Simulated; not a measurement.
# NiO2: the effect of functional

NiO2:

```
Ni O
1.0
     2.85367    0.00000    0.00000
    -1.42684    2.47135    0.00000
     0.00000    0.00000    4.70885
Ni O
1 2
Direct
  0.00000 0.00000 0.50000
  0.33333 0.66667 0.29396
  0.66667 0.33333 0.70604
```

The cell comes from a database or a generator and needn't be the stable form of this composition.

The cell isn't the ideal one: volume scaled by 1.06.

Alike in all runs:

* Program: an electronic-structure code
* Task: single point
* Potentials or basis: all-electron LAPW, scalar-relativistic
* Cutoff: 422 eV (chosen from the basis error)
* Basis error allowed: 0.002 eV/atom
* k mesh: 11 × 11 × 6
* Occupations: fermi-dirac, width 0.05 eV
* Spin: collinear spin, ferromagnetic start
* Starting moments: [1.0, 0.0, 0.0] μB

| functional | gap on the mesh (eV) | pressure (GPa) | largest force (eV/Å) |
| --- | --- | --- | --- |
| LDA | 0.77 | -19.8 | 1.52 |
| PBEsol | ? | ? | ? |
| r2SCAN | 1.32 | -14.9 | 1.12 |

Problem. What does the run with functional PBEsol give?

Solution. gap on the mesh 0.84 eV; pressure -13.9 GPa; largest force 1.16 eV/Å.

Caveats: an odd mesh through Γ misses points on the zone boundary, where band edges often lie; forces of over 1 eV/Å show positions far from the minimum, so gaps and moduli don't describe the material at rest; the starting moments weren't kept.

Wall-clock times with 3 atoms in the input: LDA single point, 30 s; PBEsol single point, 31 s; r2SCAN single point, 46 s. They ran on 4 threads of Intel Xeon at 2.7 GHz. Launch command: `dft run input.yaml --threads 4 --pin off --max-ram 12288MiB --backend cpu --events-out ev --progress --plain --runs-dir out`. This isn't a like-for-like benchmark. The hosts were shared, so the times are rough. The program was a development build.
